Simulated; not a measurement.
LaB6, one structure, two calculations

Cell: a structure deposited in the COD whose atoms were relaxed with PBE, the cell held.

Space group Pm-3m (No. 221); a = 4.1570 Å.

```csv
site,Wyckoff,site symmetry,x,y,z
La,1a,m-3m,0.0000,0.0000,0.0000
B,6f,4m.m,0.1998,0.5000,0.5000
```

One atom of each set is listed.

First run. Method: Kohn–Sham DFT, PBE, plane waves and PAW, scalar-relativistic, 420 eV cutoff, Γ-centred 8×8×8 k-points, Fermi–Dirac smearing 0.05 eV.

| site | V_zz (10²¹ V/m²) | η |
| --- | --- | --- |
| B | -1.02 | 0.00 |

Second run. The same atoms and settings, except that spin–orbit coupling is included (fully relativistic PAW files).

Q: Given the first result, estimate the second.

A: 

| site | V_zz | η | change of V_zz |
| --- | --- | --- | --- |
| B | -1.02 | 0.00 | 0.00 |

No V_zz moves by more than 0.01. Sites without a gradient aren't listed.

With no gap above 0.1 eV, as in a metal, the gradients can converge slowly in k.

Of two timed runs behind this (inputs of 7 atoms), the shorter needed 11 s of wall time and the longer 37 s, on one thread of Arm Neoverse V2. The hosts were shared, and the program was a development build.
